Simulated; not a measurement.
# FeBiO3 under strain — quadrupolar parameters

The cell is an entry of the Crystallography Open Database (COD), relaxed with PBE at fixed cell and then changed (z compressed by 1 %, ions relaxed).

```cif
data_structure
_symmetry_space_group_name_H-M 'P 1'
_symmetry_Int_Tables_number 1
_cell_length_a 3.9387
_cell_length_b 3.9387
_cell_length_c 3.9387
_cell_angle_alpha 89.985
_cell_angle_beta 89.985
_cell_angle_gamma 89.985
_cell_volume 61.10
loop_
_atom_site_label
_atom_site_type_symbol
_atom_site_fract_x
_atom_site_fract_y
_atom_site_fract_z
_atom_site_occupancy
Fe1 Fe 0.50000 0.50000 0.50000 1
Bi2 Bi 0.00000 0.00000 0.00000 1
O3 O 0.00000 0.50000 0.50000 1
O4 O 0.50000 0.00000 0.50000 1
O5 O 0.50000 0.50000 0.00000 1
```

Atoms are numbered from 1 in the order listed; like atoms form one site, named after its first atom.

Computed with an electronic-structure code: DFT, PBE, plane waves and PAW, scalar-relativistic, collinear spin, 420 eV cutoff, Γ-centred 12×12×12 k-points, Fermi–Dirac smearing 0.05 eV. Start moments as typed (μB): 5 on each Fe, none on the rest. The program fits them to the shells of the files, so those used differ somewhat.

Conventions: |V_zz| ≥ |V_yy| ≥ |V_xx|, η = (V_xx − V_yy)/V_zz, C_Q = eQV_zz/h.

Bi-209: I = 9/2, Q = -516.0 mb; ¹⁷O: I = 5/2, Q = -25.58 mb. Q values from Pyykkö, Mol. Phys. 116, 1328 (2018).

```
site  atoms (order as listed)                                           first shell  V_xx, V_yy, V_zz (10²¹ V/m²)     η  C_Q (MHz)
  Fe                        1                                         6 O at 1.97 Å              0.00, 0.00, 0.00     –          –
  Bi                        2                                   12 O at 2.78–2.79 Å         -0.018, -0.018, 0.035  0.00     -0.442
   O                  3, 4, 5  2 Fe at 1.97 Å, angle 180°; also 4 Bi at 2.78–2.79 Å            -2.13, -2.14, 4.28  0.00      -2.65
```

An axis of threefold or higher order runs through Bi, so V_zz lies along it and η is zero. At O V_zz points along the line of its two bonds (within 1°).

Fe has no stable isotope with a ground-state quadrupole moment in the table, so no C_Q is given.

This high-symmetry form of BiFeO3 is unstable when cold, to polar off-centring of Bi and tilts of the octahedra. The symmetry of the cell holds that distortion back, wholly or in part, and it would change the field gradients, the more the larger the distortion. With no gap above 0.1 eV, as in a metal, the gradients can converge slowly in k. Spin–orbit coupling is left out, which by the program's warning shifts gradients at and beside heavy atoms such as Bi by some per cent, and by up to a factor of two. Semilocal functionals can leave a metal where correlation in the d or f shell opens a gap in the real compound, and that would change the values at and beside Fe. At this changed cell the PBE pressure is -9 GPa. Measured BiFeO3 orders antiferromagnetically, but in this run all moments are parallel, as the start or the cell imposes: fields and spin densities carried over to other atoms belong to this order alone, and gaps, moments and gradients can differ too.

The relaxation (1 step) took 51 s of wall time (49 s of CPU time) and 0.95 GiB at its peak, on 1 thread of Intel Xeon 6975P-C (Granite Rapids) (x86_64; 16 cores open to the job, memory cap 3.0 GiB, no GPU), a shared host with a load of 0.5 a core.
